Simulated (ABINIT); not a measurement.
# TiSe2 (P-3m1) in ABINIT: settings compared

The runs below take TiSe2 through equation of state, band structure, with LDA, OLYP, BLYP, LDA-PZ.

The COD entry that gives the cell may itself be a prediction, so a difference from it is no test against experiment.

All numbers are computed with ABINIT 10.8.3 (patched build); they aren't measurements. Logs are shortened: lines on timing, memory, paths and dates and some standing lists are left out, and cuts for length are marked. The log counts tension as positive stress, the text compression.

## (1) The crystal as given

Symmetry: P-3m1, No. 164, trigonal system. The conventional cell has a = 3.536 Å, b = 3.536 Å, c = 6.004 Å, α = 90.00°, β = 90.00°, γ = 120.00°. Se (site symmetry 3m) has 3 Ti at 2.55 Å as nearest neighbours. Ti (site symmetry -3m) has 6 Se at 2.55 Å as nearest neighbours.

## (2) Equation of state, LDA

Input file run.abi:

```
ndtset 7
getwfk -1
scalecart1 3*0.9795861087
scalecart2 3*0.9864848297
scalecart3 3*0.9932883884
scalecart4 3*1.0000000000
scalecart5 3*1.0066227096
scalecart6 3*1.0131594038
scalecart7 3*1.0196128224

pp_dirpath "./"
pseudos "Se.LDA_PW-JTH.xml, Ti.LDA_PW-JTH.xml"

acell 3*1.0 Angstrom
rprim
     3.5360000000     0.0000000000     0.0000000000
    -1.7680000000     3.0622658278     0.0000000000
     0.0000000000     0.0000000000     6.0040000000
ntypat 2
znucl 34 22
natom 3
typat 1 1 2
xred
     0.6666666667     0.3333333333     0.7448000000
     0.3333333333     0.6666666667     0.2552000000
     0.0000000000     0.0000000000     0.0000000000

ecut 272.113862 eV
pawecutdg 20.0

kptopt 1
ngkpt 9 9 5
nshiftk 1
shiftk 0.0 0.0 0.0

ixc 7

nband 16
occopt 3
tsmear 0.05 eV

nstep 100
tolvrs 1.0e-9

iomode 3
prtwf 1
prtden 0
prteig 0
prtebands 0
enunit 2
```

Potentials or basis: JTH PAW LDA v2.0.

The run is started by

```bash
> abinit run.abi > log 2>&1
```

run.abo:

```text
.Version 10.8.3 of ABINIT
 DATASET    1 : space group P-3 m 1 (#164); Bravais hP (primitive hexag.)
================================================================================
 Values of the parameters that define the memory need for DATASET  1.
     intxc =       0    ionmov =       0      iscf =      17    lmnmax =      18
     lnmax =       6     mgfft =      32  mpssoang =       3    mqgrid =    3001
     natom =       3  nloc_mem =       2    nspden =       1   nspinor =       1
    nsppol =       1      nsym =      12    n1xccc =       1    ntypat =       2
    occopt =       3   xclevel =       1
       mpw =         633          nfft =       12800          nkpt =          50
 PAW method is used; the additional fine FFT grid is defined by:
   mgfftf=        48    nfftf =     43200
================================================================================
================================================================================
[... 71 lines left out ...]
 DATASET    7 : space group P-3 m 1 (#164); Bravais hP (primitive hexag.)
================================================================================
 Values of the parameters that define the memory need for DATASET  7.
     intxc =       0    ionmov =       0      iscf =      17    lmnmax =      18
     lnmax =       6     mgfft =      36  mpssoang =       3    mqgrid =    3001
     natom =       3  nloc_mem =       2    nspden =       1   nspinor =       1
    nsppol =       1      nsym =      12    n1xccc =       1    ntypat =       2
    occopt =       3   xclevel =       1
       mpw =         717          nfft =       14400          nkpt =          50
 PAW method is used; the additional fine FFT grid is defined by:
   mgfftf=        48    nfftf =     43200
================================================================================
================================================================================

--------------------------------------------------------------------------------
------------- Echo of variables that govern the present computation ------------
--------------------------------------------------------------------------------
 -outvars: echo values of preprocessed input variables --------
            acell      1.8897261259E+00  1.8897261259E+00  1.8897261259E+00 Bohr
              amu      7.89600000E+01  4.78800000E+01
             ecut      9.99999998E+00 Hartree
           enunit           2
           getwfk          -1
              ixc           7
           jdtset        1    2    3    4    5    6    7
         kptrlatt        9    0    0      0    9    0      0    0    5
          kptrlen1     5.55715069E+01
          kptrlen2     5.59628684E+01
          kptrlen3     5.63488314E+01
          kptrlen4     5.67295783E+01
          kptrlen5     5.71052818E+01
          kptrlen6     5.74761057E+01
          kptrlen7     5.78422054E+01
            natom           3
            nband          16
           ndtset           7
            ngfft1         20      20      32
            ngfft2         20      20      32
            ngfft3         20      20      36
            ngfft4         20      20      36
            ngfft5         20      20      36
            ngfft6         20      20      36
            ngfft7         20      20      36
          ngfftdg          30      30      48
             nkpt          50
            nstep         100
             nsym          12
           ntypat           2
           occopt           3
        pawecutdg      2.00000000E+01 Hartree
           prtden           0
        prtebands           0
           prteig           0
            rprim1     3.4638164804E+00  0.0000000000E+00  0.0000000000E+00
                      -1.7319082402E+00  2.9997530661E+00  0.0000000000E+00
                       0.0000000000E+00  0.0000000000E+00  5.8814349966E+00
            rprim2     3.4882103578E+00  0.0000000000E+00  0.0000000000E+00
                      -1.7441051789E+00  3.0208787836E+00  0.0000000000E+00
                       0.0000000000E+00  0.0000000000E+00  5.9228549175E+00
            rprim3     3.5122677414E+00  0.0000000000E+00  0.0000000000E+00
                      -1.7561338707E+00  3.0417130889E+00  0.0000000000E+00
                       0.0000000000E+00  0.0000000000E+00  5.9637034840E+00
            rprim4     3.5360000000E+00  0.0000000000E+00  0.0000000000E+00
                      -1.7680000000E+00  3.0622658278E+00  0.0000000000E+00
                       0.0000000000E+00  0.0000000000E+00  6.0040000000E+00
            rprim5     3.5594179011E+00  0.0000000000E+00  0.0000000000E+00
                      -1.7797089506E+00  3.0825463251E+00  0.0000000000E+00
                       0.0000000000E+00  0.0000000000E+00  6.0437627484E+00
            rprim6     3.5825316518E+00  0.0000000000E+00  0.0000000000E+00
                      -1.7912658259E+00  3.1025634204E+00  0.0000000000E+00
                       0.0000000000E+00  0.0000000000E+00  6.0830090604E+00
            rprim7     3.6053509400E+00  0.0000000000E+00  0.0000000000E+00
                      -1.8026754700E+00  3.1223255036E+00  0.0000000000E+00
                       0.0000000000E+00  0.0000000000E+00  6.1217553857E+00
          spgroup         164
           tolvrs      1.00000000E-09
           tsmear      1.83746611E-03 Hartree
            typat      1  1  2
           useylm           1
           xangst1     1.7319082402E+00  9.9991768869E-01  4.3804927855E+00
                      -2.9909536946E-16  1.9998353774E+00  1.5009422111E+00
                       0.0000000000E+00  0.0000000000E+00  0.0000000000E+00
           xangst2     1.7441051789E+00  1.0069595945E+00  4.4113423426E+00
                      -6.8945527670E-17  2.0139191891E+00  1.5115125750E+00
                       0.0000000000E+00  0.0000000000E+00  0.0000000000E+00
           xangst3     1.7561338707E+00  1.0139043630E+00  4.4417663548E+00
                       1.1614190526E-17  2.0278087260E+00  1.5219371291E+00
                       0.0000000000E+00  0.0000000000E+00  0.0000000000E+00
           xangst4     1.7680000000E+00  1.0207552759E+00  4.4717792000E+00
                      -6.4524097579E-17  2.0415105519E+00  1.5322208000E+00
                       0.0000000000E+00  0.0000000000E+00  0.0000000000E+00
           xangst5     1.7797089506E+00  1.0275154417E+00  4.5013944950E+00
                       9.0805464399E-17  2.0550308834E+00  1.5423682534E+00
                       0.0000000000E+00  0.0000000000E+00  0.0000000000E+00
           xangst6     1.7912658259E+00  1.0341878068E+00  4.5306251482E+00
                      -3.0129204141E-16  2.0683756136E+00  1.5523839122E+00
[... 10 lines left out ...]
            xcart3     3.3186120560E+00  1.9160015639E+00  8.3937219259E+00
                       2.1947639268E-17  3.8320031278E+00  2.8760443549E+00
                       0.0000000000E+00  0.0000000000E+00  0.0000000000E+00
            xcart4     3.3410357906E+00  1.9289479131E+00  8.4504379835E+00
                      -1.2193287295E-16  3.8578958262E+00  2.8954776764E+00
                       0.0000000000E+00  0.0000000000E+00  0.0000000000E+00
            xcart5     3.3631625004E+00  1.9417227750E+00  8.5064027803E+00
                       1.7159745845E-16  3.8834455499E+00  2.9146535842E+00
                       0.0000000000E+00  0.0000000000E+00  0.0000000000E+00
            xcart6     3.3850018297E+00  1.9543317176E+00  8.5616407092E+00
                      -5.6935944217E-16  3.9086634352E+00  2.9335804364E+00
                       0.0000000000E+00  0.0000000000E+00  0.0000000000E+00
            xcart7     3.4065629322E+00  1.9667800259E+00  8.6161749229E+00
                       1.8625155718E-16  3.9335600519E+00  2.9522661659E+00
                       0.0000000000E+00  0.0000000000E+00  0.0000000000E+00
             xred      6.6666666667E-01  3.3333333333E-01  7.4480000000E-01
                       3.3333333333E-01  6.6666666667E-01  2.5520000000E-01
                       0.0000000000E+00  0.0000000000E+00  0.0000000000E+00
            znucl       34.00000   22.00000

================================================================================

 chkinp: Checking input parameters for consistency, jdtset=   1.

 chkinp: Checking input parameters for consistency, jdtset=   2.
[... 40 lines left out ...]
 getcut: wavevector=  0.0000  0.0000  0.0000  ngfft=  30  30  48
         ecut(hartree)=     20.000   => boxcut(ratio)=   2.14526

--- Pseudopotential description ------------------------------------------------
- pspini: atom type   1  psp file is ./Se.LDA_PW-JTH.xml
 Pseudopotential format is: paw10
 basis_size (lnmax)=  4 (lmn_size=  8), orbitals=   0   0   1   1
 Spheres core radius: rc_sph= 2.21132333
 Shapefunction is BESSEL type: shapef(r,l)=aa(1,l)*jl(q(1,l)*r)+aa(2,l)*jl(q(2,l)*r)
 Radius for shape functions =  2.00656599
 Compensation charge density is not taken into account in XC energy/potential

- pspini: atom type   2  psp file is ./Ti.LDA_PW-JTH.xml
 Pseudopotential format is: paw10
 basis_size (lnmax)=  6 (lmn_size= 18), orbitals=   0   0   1   1   2   2
 Spheres core radius: rc_sph= 2.30802695
 Shapefunction is BESSEL type: shapef(r,l)=aa(1,l)*jl(q(1,l)*r)+aa(2,l)*jl(q(2,l)*r)
 Radius for shape functions =  2.01037111
 Compensation charge density is not taken into account in XC energy/potential

   2.07228778E+03                                ecore*ucvol(ha*bohr**3)
--------------------------------------------------------------------------------

[... 1354 lines left out ...]
-Cartesian components of stress tensor (GPa)         [Pressure= -1.0081E+01 GPa]
- sigma(1 1)=  1.03904750E+01  sigma(3 2)=  0.00000000E+00
- sigma(2 2)=  1.03904750E+01  sigma(3 1)=  0.00000000E+00
- sigma(3 3)=  9.46290910E+00  sigma(2 1)=  0.00000000E+00

== END DATASET(S) ==============================================================
================================================================================

 -outvars: echo values of variables after computation  --------
            acell      1.8897261259E+00  1.8897261259E+00  1.8897261259E+00 Bohr
           etotal1    -7.8199577910E+01
           etotal2    -7.8199445671E+01
           etotal3    -7.8198784791E+01
           etotal4    -7.8197624077E+01
           etotal5    -7.8195981051E+01
           etotal6    -7.8193988990E+01
           etotal7    -7.8191596366E+01
            fcart1     0.0000000000E+00  4.7500126070E-29 -7.4092799465E-03
                       4.1136315860E-29 -2.3750063035E-29  7.4092799465E-03
                      -4.1136315860E-29 -2.3750063035E-29 -0.0000000000E+00
            fcart2    -6.8081066507E-30 -6.6821257527E-29 -2.9245681853E-03
                       1.3616213301E-29 -7.8613244149E-30  2.9245681853E-03
                      -6.8081066507E-30  7.4682581942E-29 -0.0000000000E+00
            fcart3     5.4091794555E-29  7.0267302331E-29  1.2310292055E-03
                       1.3522948639E-29 -4.6844868221E-29 -1.2310292055E-03
                      -6.7614743194E-29 -2.3422434110E-29 -7.2280144832E-20
            fcart4    -8.0593127159E-29 -1.5510154553E-29  5.0952498765E-03
[... 52 lines left out ...]
           xangst3     1.7561338707E+00  1.0139043630E+00  4.4417663548E+00
                       1.1614190526E-17  2.0278087260E+00  1.5219371291E+00
                       0.0000000000E+00  0.0000000000E+00  0.0000000000E+00
           xangst4     1.7680000000E+00  1.0207552759E+00  4.4717792000E+00
                      -6.4524097579E-17  2.0415105519E+00  1.5322208000E+00
                       0.0000000000E+00  0.0000000000E+00  0.0000000000E+00
           xangst5     1.7797089506E+00  1.0275154417E+00  4.5013944950E+00
                       9.0805464399E-17  2.0550308834E+00  1.5423682534E+00
                       0.0000000000E+00  0.0000000000E+00  0.0000000000E+00
           xangst6     1.7912658259E+00  1.0341878068E+00  4.5306251482E+00
                      -3.0129204141E-16  2.0683756136E+00  1.5523839122E+00
                       0.0000000000E+00  0.0000000000E+00  0.0000000000E+00
           xangst7     1.8026754700E+00  1.0407751679E+00  4.5594834113E+00
                       9.8560079486E-17  2.0815503357E+00  1.5622719744E+00
                       0.0000000000E+00  0.0000000000E+00  0.0000000000E+00
             xred      6.6666666667E-01  3.3333333333E-01  7.4480000000E-01
                       3.3333333333E-01  6.6666666667E-01  2.5520000000E-01
                       0.0000000000E+00  0.0000000000E+00  0.0000000000E+00
 Calculation completed.
```

Run time: 1.7 min. Hardware: 1 thread of Arm Neoverse V1, shared host; peak memory 0.12 GiB.

Results:

| Item | Value |
| --- | --- |
| Equilibrium volume | 20.49 Å³/atom |
| Bulk modulus at fixed shape and positions | 94 GPa |
| Pressure derivative of the bulk modulus | 3.9 (rough: it moves with the points fitted) |

Energy against volume, from the lowest point:
| volume (Å³/atom) | energy (meV/atom) |
| --- | --- |
| 20.371 | 0.00 |
| 20.804 | 1.20 |
| 21.237 | 7.19 |
| 21.671 | 17.72 |
| 22.104 | 32.63 |
| 22.538 | 50.69 |
| 22.971 | 72.40 |

Caveat: the cutoff is too short for stress, so the log's stress isn't used; pressures at fixed basis lie under the slope of the energies; the cell was scaled at fixed shape and fractional positions, which overstates the stiffness of a crystal with free parameters, most of all of layers and chains.

## (3) Band structure, OLYP

Input file run.abi:

```
ndtset 2

pp_dirpath "./"
pseudos "Se.GGA_PBE-JTH.xml, Ti.GGA_PBE-JTH.xml"

acell 3.536 3.536 6.004 Angstrom
rprim
     1.0000000000     0.0000000000     0.0000000000
    -0.5000000000     0.8660254038     0.0000000000
     0.0000000000     0.0000000000     1.0000000000
ntypat 2
znucl 34 22
natom 3
typat 1 1 2
xred
     0.6666666667     0.3333333333     0.7448000000
     0.3333333333     0.6666666667     0.2552000000
     0.0000000000     0.0000000000     0.0000000000

ecut 408.170794 eV
pawecutdg 30.0

ixc -110131

occopt 3
tsmear 0.05 eV

nstep 100

iomode 3
prtwf 0
prteig 0
prtebands 0
enunit 1
prtden1 1

kptopt1 1
ngkpt1 9 9 5
nshiftk1 1
shiftk1 0.0 0.0 0.0
nband1 16
tolvrs1 1.0e-9

iscf2 -2
getden2 1
nband2 20
nbdbuf2 2
tolwfr2 1.0e-12
kptopt2 -7
ndivsm2 5
prteig2 1
kptbounds2
     0.0000000000     0.0000000000     0.0000000000
     0.5000000000     0.0000000000     0.0000000000
     0.3333333333     0.3333333333     0.0000000000
     0.0000000000     0.0000000000     0.0000000000
     0.0000000000     0.0000000000     0.5000000000
     0.5000000000     0.0000000000     0.5000000000
     0.3333333333     0.3333333333     0.5000000000
     0.0000000000     0.0000000000     0.5000000000
```

Potentials or basis: JTH PAW PBE v2.0.

The run is started by

```bash
> abinit run.abi > log 2>&1
```

run.abo:

```text
.Version 10.8.3 of ABINIT
 DATASET    1 : space group P-3 m 1 (#164); Bravais hP (primitive hexag.)
================================================================================
 Values of the parameters that define the memory need for DATASET  1.
     intxc =       0    ionmov =       0      iscf =      17    lmnmax =      18
     lnmax =       6     mgfft =      40  mpssoang =       3    mqgrid =    3001
     natom =       3  nloc_mem =       2    nspden =       1   nspinor =       1
    nsppol =       1      nsym =      12    n1xccc =       1    ntypat =       2
    occopt =       3   xclevel =       2
       mpw =        1230          nfft =       23040          nkpt =          50
 PAW method is used; the additional fine FFT grid is defined by:
   mgfftf=        60    nfftf =     77760
================================================================================
================================================================================

 DATASET    2 : space group P-3 m 1 (#164); Bravais hP (primitive hexag.)
[... 1092 lines left out ...]

== END DATASET(S) ==============================================================
================================================================================

 -outvars: echo values of variables after computation  --------
            acell      6.6820715812E+00  6.6820715812E+00  1.1345915660E+01 Bohr
           etotal1    -7.7799525847E+01
            fcart1     2.6864375720E-28 -2.7918278196E-28  4.4414036013E-03
                      -5.3728751439E-29  2.7918278196E-28 -4.4414036013E-03
                      -2.1491500576E-28 -0.0000000000E+00 -0.0000000000E+00
            rprim      1.0000000000E+00  0.0000000000E+00  0.0000000000E+00
                      -5.0000000000E-01  8.6602540380E-01  0.0000000000E+00
                       0.0000000000E+00  0.0000000000E+00  1.0000000000E+00
           strten1    -5.6315626076E-05 -5.6315626467E-05 -1.2194817624E-04
                       0.0000000000E+00  0.0000000000E+00  0.0000000000E+00
           xangst      1.7680000000E+00  1.0207552759E+00  4.4717792000E+00
                      -4.5709895909E-16  2.0415105519E+00  1.5322208000E+00
                       0.0000000000E+00  0.0000000000E+00  0.0000000000E+00
             xred      6.6666666667E-01  3.3333333333E-01  7.4480000000E-01
                       3.3333333333E-01  6.6666666667E-01  2.5520000000E-01
                       0.0000000000E+00  0.0000000000E+00  0.0000000000E+00
 Calculation completed.
```

It took 68 s on 1 thread of Arm Neoverse V1, shared host; peak memory 0.13 GiB.

Results:

- Free energy: -2117.0329 eV
- Pressure: 2.3 GPa
- Largest force: 0.228 eV/Å
- Band gap on the k mesh: none (metal or under the smearing width)
- Valence electrons inside the program's atomic spheres: Se 4.02; Ti 10.11

Forces in eV/Å, atoms in the order of the input:
```
Se   0.000  0.000  0.228
Se   0.000  0.000 -0.228
Ti   0.000  0.000  0.000
```

Levels at the corners of the path, in eV from the Fermi level:
```tsv
point	band 8	band 9	band 10	band 11	band 12	band 13	band 14	band 15	band 16	band 17
Γ	-2.35	-2.35	0.11	0.40	0.40	0.45	0.45	0.67	3.23	3.23
M	-3.75	-2.76	-2.68	-2.33	-1.41	0.10	1.33	1.72	3.22	3.54
K	-3.92	-3.92	-2.59	-2.59	-2.39	1.10	1.59	1.59	2.56	2.56
Γ	-2.35	-2.35	0.11	0.40	0.40	0.45	0.45	0.67	3.23	3.23
A	-2.47	-2.30	-2.30	0.19	0.19	0.44	0.44	1.20	3.54	3.54
L	-4.49	-2.72	-2.52	-1.27	-1.03	-0.13	1.32	1.69	3.03	3.80
H	-4.23	-3.79	-3.07	-2.13	-2.13	1.11	1.26	1.26	3.33	3.33
A	-2.47	-2.30	-2.30	0.19	0.19	0.44	0.44	1.20	3.54	3.54
```

Caveat: the PAW data sets were made with another functional, which shifts forces and pressure a little; this functional lacks dispersion, which binds the layers, so the pressure and a relaxed spacing across them are unreliable.

[end of part 1 of 2]
